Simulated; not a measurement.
# MoSeS: settings compared

Aim: see how the results for MoSeS move with the level of theory and the settings. Levels: PBEsol, PBEsol+U. Tasks: band structure.

All numbers are computed with an electronic-structure code; they aren't measurements. Logs are shortened: lines on timing, memory, paths and dates and some standing lists are left out, and cuts for length are marked.

### 1 Starting point

The cell holds a slab with vacuum, 6 atoms: a = 3.250 Å, b = 3.250 Å, c = 22.182 Å, α = 90.00°, β = 90.00°, γ = 120.00°.

### 2 Band structure, PBEsol

The input, input.yaml:

```yaml
crystal:
  lattice:
    - [3.2498074647, 0.0, 0.0]
    - [-1.6249037323, 2.8144158218, 0.0]
    - [0.0, 0.0, 22.1820353282]
  atoms:
    - { symbol: Mo, position: [0.6666666667, 0.3333333333, 0.4502804] }
    - { symbol: Mo, position: [0.3333333333, 0.6666666667, 0.15159088] }
    - { symbol: Se, position: [0.3333333333, 0.6666666667, 0.3745676] }
    - { symbol: Se, position: [0.3333333333, 0.6666666667, 0.52593652] }
    - { symbol: S, position: [0.6666666667, 0.3333333333, 0.22068462] }
    - { symbol: S, position: [0.6666666667, 0.3333333333, 0.08254398] }
hamiltonian:
  xc: pbesol
  pseudopotentials: { kind: paw }
kpoints:
  mp_grid: { grid: [9, 9, 2] }
  band_path:
    path:
      - [[0.0, 0.0, 0.0], [0.5, 0.0, 0.0], [0.3333333333, 0.3333333333, 0.0], [0.0, 0.0, 0.0], [0.0, 0.0, 0.5], [0.5, 0.0, 0.5], [0.3333333333, 0.3333333333, 0.5], [0.0, 0.0, 0.5]]
      - [[0.5, 0.0, 0.5], [0.5, 0.0, 0.0]]
      - [[0.3333333333, 0.3333333333, 0.0], [0.3333333333, 0.3333333333, 0.5]]
    npoints: 14
scf:
  occupations: { method: fermi_dirac, width: 0.05 }
  n_extra_bands: 15
output:
  forces: true
  stress: true
  eigenvalues: true
  fatbands: true
  write_density: true
  write_potential: true
  elf: true
  volumetric_format: npy
```

Potentials or basis: built-in PAW.

The run is started by

```
> dft run input.yaml --threads 2 --pin off --max-ram 5632MiB --backend cpu --events-out ev --progress --plain --runs-dir out
```

The log of the run:

```text
Warning: RAYON_NUM_THREADS=2 ignored (pool sized by the plan → 2); use --threads N
scf.n_extra_bands = 15 over 36 filled bands (N_el = 72.0): the run solves 51 bands
Engine: dft, aarch64-unknown-linux-gnu
Pseudopotentials: kind: paw
Pseudopotential: Mo, paw, valence charge 14, recommended cutoff 420 eV (normal), Mo.paw
Pseudopotential: Se, paw, valence charge 16, recommended cutoff 420 eV (normal), Se.paw
Pseudopotential: S, paw, valence charge 6, recommended cutoff 420 eV (normal), S.paw
Functional definition: PBEsol
  exchange = pbesol_x
  correlation = pbesol_c
Crystal: 6 atoms, lattice volume = 202.884 Å³
Basis set: ecut = 420 eV, 4035 PW (Γ), exchange–correlation on 48×48×300 points (8 copies of the dense FFT grid, shifted against one another)
Bands: 51, of which v1, the nominal top of the filled ones, is band 36 counted from 1 (35 counted from 0)
Symmetry: 6 space group operations
Space group: P3m1 (ITA 156), of the structure as read, at distance tolerance 5.9e-5 Å
k-points: 24 of 162 (time reversal used)
Non-local potential: Mo, projectors of the file, l = 0: 3, l = 1: 2, l = 2: 2, l = 3: 1
Non-local potential: Se, projectors of the file, l = 0: 2, l = 1: 2, l = 2: 3, l = 3: 1
Non-local potential: S, projectors of the file, l = 0: 2, l = 1: 2, l = 2: 2
PAW form: soft (Blöchl's): semilocal exchange-correlation on the pseudo side does not see the compensation charge
PAW frozen core: Mo, regenerated for the run's functional, and the local potential with it (the file was generated under x = pbe(κ = 0.804, μ = 0.2195149727645171), c = pbe(β = 0.06672455060314922))
PAW frozen core: Se, regenerated for the run's functional, and the local potential with it (the file was generated under x = pbe(κ = 0.804, μ = 0.2195149727645171), c = pbe(β = 0.06672455060314922))
PAW frozen core: S, regenerated for the run's functional, and the local potential with it (the file was generated under x = pbe(κ = 0.804, μ = 0.2195149727645171), c = pbe(β = 0.06672455060314922))
PAW one-centre angular grid: Mo, 590 points (default); XC on 64 Gauss nodes
PAW one-centre angular grid: Se, 590 points (default); XC on 64 Gauss nodes
PAW one-centre angular grid: S, 110 points (default); XC on 64 Gauss nodes
Initial density: superposition of atomic densities (neutral atoms: chi_scale 0, normalization atom), corrected by the library's trained network
Initial wavefunctions: pseudopotential atomic-orbital guess
Functional: x = pbesol(κ = 0.804, μ = 0.12345679012345678), c = pbesol(β = 0.046)
SCF iter   1: F=—  HF=-22418.060676 eV  |F-HF|=—  |Δ(HF+E_count)|=         —  Δρ=5.05e-3  dr2=9.27e-2  ethr=1.77e-3  ⟨swp⟩=8.8  Hψ=5795  notcnv=0  defer=52
preconditioner: auto → Resta (q_TF=auto, 2.296 Å⁻¹)  ε∞=3.4  [insulator: Δε(μ)=0.815 eV  Ē_g=10.132 eV  σ=0.050 eV  W_gap=1.00  n_scr=34 (ndim 8)  ℏωp=15.6 eV  f_vac=0.423  D(μ)=0.00/eV (n_scr^D=0)  ε∞_Penn≈3.4  vacuum switching on, ρ_ref=7.4e-3 e/Å³]
SCF iter   2: F=—  HF=-22418.062769 eV  |F-HF|=—  |Δ(HF+E_count)|=   2.09e-3  Δρ=3.04e-3  dr2=5.91e-2  ethr=1.29e-4  ⟨swp⟩=2.6  Hψ=1962  notcnv=0  defer=164
SCF iter   3: F=—  HF=-22418.058828 eV  |F-HF|=—  |Δ(HF+E_count)|=   3.94e-3  Δρ=1.85e-3  dr2=5.18e-3  ethr=8.21e-5  ⟨swp⟩=2.0  Hψ=1390  notcnv=0  defer=164
SCF iter   4: F=—  HF=-22418.060450 eV  |F-HF|=—  |Δ(HF+E_count)|=   1.62e-3  Δρ=6.72e-4  dr2=2.38e-3  ethr=7.19e-6  ⟨swp⟩=2.0  Hψ=1498  notcnv=0  defer=164
SCF iter   5: F=—  HF=-22418.060307 eV  |F-HF|=—  |Δ(HF+E_count)|=   1.43e-4  Δρ=2.23e-4  dr2=8.24e-5  ethr=3.31e-6  ⟨swp⟩=2.0  Hψ=1173  notcnv=0  defer=164
SCF iter   6: F=—  HF=-22418.060183 eV  |F-HF|=—  |Δ(HF+E_count)|=   1.24e-4  Δρ=6.78e-5  dr2=2.07e-5  ethr=1.14e-7  ⟨swp⟩=2.6  Hψ=1981  notcnv=0  defer=164
SCF iter   7: F=—  HF=-22418.060185 eV  |F-HF|=—  |Δ(HF+E_count)|=   2.04e-6  Δρ=4.32e-5  dr2=9.72e-6  ethr=2.88e-8  ⟨swp⟩=2.0  Hψ=1334  notcnv=0  defer=164
SCF iter   8: F=—  HF=-22418.060185 eV  |F-HF|=—  |Δ(HF+E_count)|=   5.29e-7  Δρ=2.05e-5  dr2=8.40e-7  ethr=1.35e-8  ⟨swp⟩=2.0  Hψ=1208  notcnv=0  defer=164
SCF iter   9: F=—  HF=-22418.060185 eV  |F-HF|=—  |Δ(HF+E_count)|=   6.15e-7  Δρ=1.27e-5  dr2=8.47e-7  ethr=1.17e-9  ⟨swp⟩=2.0  Hψ=1588  notcnv=0  defer=164
SCF iter  10: F=-22418.060185 eV  HF=-22418.060185 eV  |F-HF|=1.55e-8  |Δ(HF+E_count)|=   8.24e-8  Δρ=3.27e-6  dr2=3.07e-8  ethr=1.39e-10  ⟨swp⟩=19.9  Hψ=10115  notcnv=0
SCF 1 converged in 10 iterations: F = -22418.060185 eV  dr2 = 3.07e-8
NSCF: frozen V_eff on 129 k-points
WARN: The output density's exchange-correlation potential varies sharply where the density is thin. Do not read a vacuum level from v_tot or v_xc, or from such a field of the output density. On a cell that repeats whose density bears no net charge and no dipole along the vacuum's axis use v_es (v_loc + v_h of the components); under efield.dipole_correction with no amplitude use v_es + v_field, which holds any external_charges[].barrier, or the levels of the report's work_function block, which leave it out; under a non-zero efield.amplitude the vacuum is tilted and has no level; on a cell that repeats and bears such a dipole with no correction it is tilted too, and efield.dipole_correction with no amplitude gives each side of its ramp a level where efield: is served; in a cell that repeats whose density bears a net charge (total_charge, or a fill off its count) it is curved and has none; of a slab under crystal.periodic whose density bears no net charge use v_es, which has a level on each side, short of where the two are joined; of another it falls or rises all the way out and has none; of a slab beside external_charges read slab_vacuum_level instead, which it has where they leave it neutral. The grid or the basis barely resolves most such structure, and the values can differ between equally converged runs; as a rule a tighter scf.convergence.dr2_threshold does not remove it. Where the density itself ripples (under the LDA too) a higher basis.ecutwfc lessens it. The files hold the spikes' plane waves up to the density's cutoff. Files: v_tot_of_output_density and the like, and their columns of v_z.tsv (output.write_potential); v_xc_of_output_density and the like, and their columns of v_comp_z.tsv (output.write_potential_components). Measured: with its Gaussian average of σ = 0.25 Å subtracted twice, the exchange-correlation potential is over 0.1 eV at 486 of the grid points where the equally averaged density (valence and model cores) is under 1e-3 e/Å³, and 0.634 eV at the most among them, at an averaged density of 8.9e-8 e/Å³. The input density's (outcome.potential() and, of a run that writes arrays, v_tot and v_xc) is over 0.1 eV, so measured, at 1 points of its own thin density, 0.101 eV at the most. See output.write_potential in the manual, Limitations
SCF converged after 10 iterations
Free energy (F): -22418.060185 eV
Harris-Foulkes:  -22418.060185 eV  (|F-HF|=1.55e-8)
Internal energy: -22418.060147 eV  (E = F + TS)
E sigma→0 (E₀):  -22418.060166 eV
Entropy (-TS):   -0.000038 eV (-0.006 meV/atom)
Fermi energy:    4.432072 eV
--- Per-component energies (eV) ---
  E_band       = -1512.789529
  E_kinetic    = 1332.757485
  E_local      = -50077.540309  (includes V_loc(G=0)·N_el)
  E_nonlocal   = -838.703807
  E_hartree    = 24381.895245
  E_xc         = -764.286071
  E_vxc        = -828.576701  (∫ρ·V_xc dr)
  E_paw        = -11191.511581  (= ΣΔE_a)
  E_vpaw       = 135.485124  (= ΣTr[D̂ρ^β])
  E_aug_tail   = -0.001122  (compensation charges beyond the density's cutoff)
  E_ewald      = 14736.770615
  E_core_change = 2.559398  (= ΣΔE_core)
  E_smearing   = -0.000038  (= −TS)
  E_closure    = 0.000000  (closes the sum)
  Σ components = -22418.060185   (vs F -22418.060185, Δ=0.00e0)
--- Forces (eV/Å), atoms counted from 1 ---
  atom   1  Mo     0.00000000    -0.00000000    -0.00488472
  atom   2  Mo    -0.00000000    -0.00000000    -0.00340058
  atom   3  Se    -0.00000000     0.00000000     0.12046360
  atom   4  Se    -0.00000000     0.00000000    -0.14715248
  atom   5  S      0.00000000     0.00000000    -0.13985524
  atom   6  S      0.00000000     0.00000000     0.17477652
  max |Σ_I F_I| component: 5.29e-5 eV/Å
--- Stress (GPa, compression-positive) ---
       -2.292753      -0.000000       0.000000
       -0.000000      -2.292753      -0.000000
        0.000000      -0.000000      -0.900421
  P = ⅓ Tr σ = -1.8286 GPa (-18.286 kbar)
--- Band table (eV; the first three rows and the last of 24) ---
  k-point 0: bands = ["-57.4110", "-56.6080", "-43.3435", "-43.3435", "-43.3357", "-43.3357", "-43.3046", "-43.3046", "-43.2942", "-43.2942", "-43.2893", "-43.2779", "-31.5424", "-31.4023", "-31.4023", "-30.8266", "-30.5841", "-30.5841", "-10.5371", "-10.3311", "-9.3392", "-9.1259", "-2.1416", "-1.4852", "0.6327", "0.6327", "1.5292", "1.7430", "1.7430", "2.0032", "2.0032", "2.3936", "3.0287", "3.0287", "3.4908", "3.9754", "6.0266", "6.0266", "6.3622", "6.3622", "7.1031", "7.1031", "7.3354", "7.3354", "8.8447", "9.0756", "9.3789", "10.1283", "10.9208", "11.9955", "12.2969"]
  k-point 1: bands = ["-57.4110", "-56.6080", "-43.3435", "-43.3435", "-43.3357", "-43.3357", "-43.3046", "-43.3046", "-43.2942", "-43.2942", "-43.2893", "-43.2779", "-31.5424", "-31.4023", "-31.4023", "-30.8266", "-30.5841", "-30.5841", "-10.5371", "-10.3311", "-9.3392", "-9.1259", "-2.1416", "-1.4852", "0.6327", "0.6327", "1.5292", "1.7430", "1.7430", "2.0032", "2.0032", "2.3936", "3.0287", "3.0287", "3.4908", "3.9754", "6.0266", "6.0266", "6.3622", "6.3622", "7.1031", "7.1031", "7.3354", "7.3354", "8.8876", "8.9974", "9.4160", "10.1444", "10.9014", "11.9936", "12.1728"]
  k-point 2: bands = ["-57.4076", "-56.6047", "-43.3435", "-43.3429", "-43.3357", "-43.3351", "-43.3047", "-43.3046", "-43.2944", "-43.2943", "-43.2890", "-43.2776", "-31.5353", "-31.4391", "-31.4107", "-30.8187", "-30.6204", "-30.5923", "-10.3697", "-10.1523", "-9.2403", "-9.0609", "-1.9549", "-1.2732", "0.2775", "0.8088", "0.9339", "1.4872", "1.5584", "1.6077", "2.1835", "2.4272", "2.7475", "3.1443", "3.4464", "3.7946", "5.8572", "6.0212", "6.1685", "6.3254", "6.6339", "6.6876", "7.0725", "7.3496", "9.1664", "9.4929", "9.9648", "10.7837", "11.3019", "12.4302", "12.7406"]
  k-point 23: bands = ["-57.3786", "-56.5761", "-43.3408", "-43.3404", "-43.3329", "-43.3325", "-43.3062", "-43.3055", "-43.2958", "-43.2951", "-43.2866", "-43.2751", "-31.6357", "-31.5964", "-31.4736", "-30.8131", "-30.7763", "-30.7499", "-8.6013", "-8.3861", "-8.0978", "-8.0684", "-1.8584", "-1.1511", "-1.0608", "-0.6397", "-0.5822", "-0.1376", "-0.0532", "0.5388", "0.7617", "0.9604", "1.4931", "1.8477", "3.3288", "4.0772", "4.7808", "5.7341", "6.3851", "6.7438", "6.8103", "7.2765", "7.9855", "8.6541", "10.1934", "10.9115", "10.9919", "11.0732", "12.9193", "12.9731", "14.1955"]
```

Run time: 94 s. Hardware: 2 threads of Arm Neoverse V2, shared host; peak memory 0.98 GiB.

Results:

```
Free energy             : -22418.0602 eV
Largest force           : 0.175 eV/Å
Band gap on the k mesh  : 0.70 eV, direct
Band gap along the path : 0.70 eV, direct
```

Forces on the atoms (eV/Å):
```
Mo   0.000  0.000 -0.005
Mo   0.000  0.000 -0.003
Se   0.000  0.000  0.120
Se   0.000  0.000 -0.147
S    0.000  0.000 -0.140
S    0.000  0.000  0.175
```

Levels at the corners of the path, in eV from the valence-band top:
```csv
point,band 34,band 35,band 36,band 37,band 38,band 39
Γ,-1.05,-0.59,-0.10,1.95,1.95,2.28
M,-1.27,-0.77,-0.52,1.34,1.86,2.08
K,-2.23,-0.75,0.00,0.70,1.66,2.31
Γ,-1.05,-0.59,-0.10,1.95,1.95,2.28
A,-1.05,-0.59,-0.10,1.95,1.95,2.28
L,-1.27,-0.77,-0.52,1.34,1.86,2.08
H,-2.23,-0.75,0.00,0.70,1.66,2.31
A,-1.05,-0.59,-0.10,1.95,1.95,2.28
L,-1.27,-0.77,-0.52,1.34,1.86,2.08
M,-1.27,-0.77,-0.52,1.34,1.86,2.08
K,-2.23,-0.75,0.00,0.70,1.66,2.31
H,-2.23,-0.75,0.00,0.70,1.66,2.31
```

Caveat: the PAW data sets come from PBE, with cores solved anew for the run's functional, which leaves a small shift of forces and pressure. A hybrid or GW would open this gap; PBEsol tends to underestimate it.

### 3 Band structure, PBEsol+U

Edit input.yaml of step 2 so:

```diff
@@ -15,2 +15,3 @@
   pseudopotentials: { kind: paw }
+  hubbard: { sites: [{ species: Mo, l: d, u_eff: 1.0 }] }
 kpoints:
@@ -30,6 +31,2 @@
   eigenvalues: true
-  fatbands: true
-  write_density: true
-  write_potential: true
-  elf: true
-  volumetric_format: npy
+  fatbands: false
```

Potentials or basis: built-in PAW.

The run is started by

```
> dft run input.yaml --threads 2 --pin off --max-ram 5632MiB --backend cpu --events-out ev --progress --plain --runs-dir out
```

Run time: 53 s. Hardware: 2 threads of Arm Neoverse V2, shared host; peak memory 1.4 GiB.

Results (log left out):

```
Free energy             : -22415.5793 eV
Largest force           : 0.175 eV/Å
Band gap on the k mesh  : 0.66 eV, direct
Band gap along the path : 0.66 eV, direct
```

Forces on the atoms (eV/Å):
```
Mo   0.000  0.000 -0.005
Mo   0.000  0.000 -0.003
Se   0.000  0.000  0.130
Se   0.000  0.000 -0.157
S    0.000  0.000 -0.140
S    0.000  0.000  0.175
```

Stress tensor (GPa, compression positive):
```
-2.31  0.00  0.00
 0.00 -2.31  0.00
 0.00  0.00 -0.93
```

Levels at the corners of the path, in eV from the valence-band top:
```csv
point,band 34,band 35,band 36,band 37,band 38,band 39
Γ,-1.01,-0.61,-0.12,1.99,1.99,2.30
M,-1.28,-0.77,-0.50,1.34,1.83,2.08
K,-2.20,-0.75,0.00,0.66,1.64,2.34
Γ,-1.01,-0.61,-0.12,1.99,1.99,2.30
A,-1.01,-0.61,-0.12,1.99,1.99,2.30
L,-1.28,-0.77,-0.50,1.34,1.83,2.08
H,-2.20,-0.75,0.00,0.66,1.64,2.34
A,-1.01,-0.61,-0.12,1.99,1.99,2.30
L,-1.28,-0.77,-0.50,1.34,1.83,2.08
M,-1.28,-0.77,-0.50,1.34,1.83,2.08
K,-2.20,-0.75,0.00,0.66,1.64,2.34
H,-2.20,-0.75,0.00,0.66,1.64,2.34
```

Eigenvalues of the final occupation matrices:
```tsv
site	spin	trace	eigenvalues
site 1	1	2.65	0.49 0.49 0.54 0.54 0.58
site 2	1	2.58	0.47 0.47 0.53 0.53 0.58
```

Caveat: the PAW data sets come from PBE, with cores solved anew for the run's functional, which leaves a small shift of forces and pressure.
